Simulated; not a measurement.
# Al₂O₃: how the energy converges with the cutoff

Al₂O₃, P1, a = 5.552 Å, b = 5.571 Å, c = 4.864 Å, α, β, γ = 90.3°, 89.2°, 59.4°. The program: PBEsol, PAW, cutoff varied, Γ-centred 6×6×6 mesh on 10 atoms, Gaussian smearing 0.02 eV; no spin polarisation. Single points at one geometry with displaced atoms, the cutoff alone changed; ΔE is the energy at zero smearing over the run at 600 eV. The runs up to 350 eV lie under the cutoff recommended for these PAW datasets.

| cutoff (eV) | ΔE (meV/atom) |
| --- | --- |
| 200 | 4120.71 |
| 250 | 1173.26 |
| 300 | 291.05 |
| 350 | 58.85 |
| 420 | ? |

Problem. Assume ΔE falls exponentially with the cutoff, fit y = ln ΔE against x, the cutoff in eV, to the other rows, and predict the missing value.

Solution. y = 8.324, 7.068, 5.673, 4.075. Means x = 275.0, y = 6.2850; Σ(Δx)² = 12500, ΣΔxΔy = -353.5; the slope is their ratio. y = 14.06 − 0.02828 x, a factor of ten per 81 eV. At 420 eV this gives ΔE = 8.87 meV/atom. The run gave 3.74, a ratio of 2.37. Between neighbouring rows the decay runs from a factor of ten per 58 eV to one per 92 eV, so one exponential is only a rough guide.

This form isn't the usual stable structure of the compound.

Cost: 6 runs of about 7.3 core-minutes in all, on Arm Neoverse N1 (shared hosts).